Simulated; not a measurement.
**Calculated electrostatic potentials at the B nuclei for YB4**

Cell: a computed structure from the Materials Project (it need not be an observed phase), atoms as given.

Space group P4/mbm (No. 127); a = 7.1041, c = 4.0190 Å.

```
site  Wyckoff  site symmetry       x       y       z
   Y       4g           m.2m  0.6823  0.1823  0.0000
  B5       8j            m..  0.4617  0.3242  0.5000
  B9       4e            4..  0.0000  0.0000  0.2030
 B13       4h           m.2m  0.0872  0.5872  0.5000
```

One atom of each set is listed.

All values are calculated (DFT, r2SCAN, plane waves and PAW, scalar-relativistic, 500 eV cutoff, Γ-centred 5×5×8 k-points, Fermi–Dirac smearing 0.05 eV), not measured.

The potential at a nucleus is that of all electrons and the other nuclei. A higher potential binds the core electrons more strongly, so differences between sites of one element are the initial-state part of core-level shifts.

**Question.** Rank the B sites by the potential at the nucleus, lowest first, and give each against the lowest.
A. B5: 5 B at 1.72–1.81 Å; also 4 Y at 2.74–2.82 Å
B. B9: 5 B at 1.63–1.75 Å; also 4 Y at 2.73 Å
C. B13: 3 B at 1.72–1.75 Å; also 6 Y at 2.86–3.07 Å

**Answer.** C (0.00 V), B (0.17 V), A (0.43 V).

The run behind this (20 atoms in its input) took 88 s of wall time on one thread of Arm Neoverse V1. Command: `dft run input.yaml --threads 1 --pin off --max-ram 2560MiB --backend cpu --events-out ev --progress --plain --runs-dir out`. The host was shared, so the time is rough. The program was a development build.
